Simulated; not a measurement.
# Ac: the effect of functional

Ac:

```
CELL_PARAMETERS angstrom
0.00000 2.65550 2.65550
2.65550 0.00000 2.65550
2.65550 2.65550 0.00000
ATOMIC_POSITIONS crystal
Ac 0.00000 0.00000 0.00000
```

Alike in all runs:

- Program: an electronic-structure code
- Task: band structure
- Potentials or basis: built-in PAW earlier set
- Cutoff: 590 eV (not typed: the program's choice for these potentials)
- k mesh: 9 × 9 × 9
- Occupations: fermi-dirac, width 0.05 eV
- Spin: no spin polarisation

One run gave: pressure 9.5 GPa. Which functional did it use?
A. RPBE
B. PBEsol
C. BLYP
D. r2SCAN
E. revPBE

C.

```tsv
functional	pressure (GPa)
PBEsol	3.8
RPBE	7.5
revPBE	7.1
BLYP	9.5
r2SCAN	6.3
```

Caveats: the PAW data sets come from PBE, with cores solved anew for the run's functional, which leaves a small shift of forces and pressure; the magnetic or orbital state may not be the lowest (some runs).

Time and hardware: 5 timed runs behind this took 0.99 to 2.2 s of wall time each (median 1 s), on 2 threads of AMD EPYC 9R45 (Zen 5). The hosts were shared with other jobs. The program was a development build.
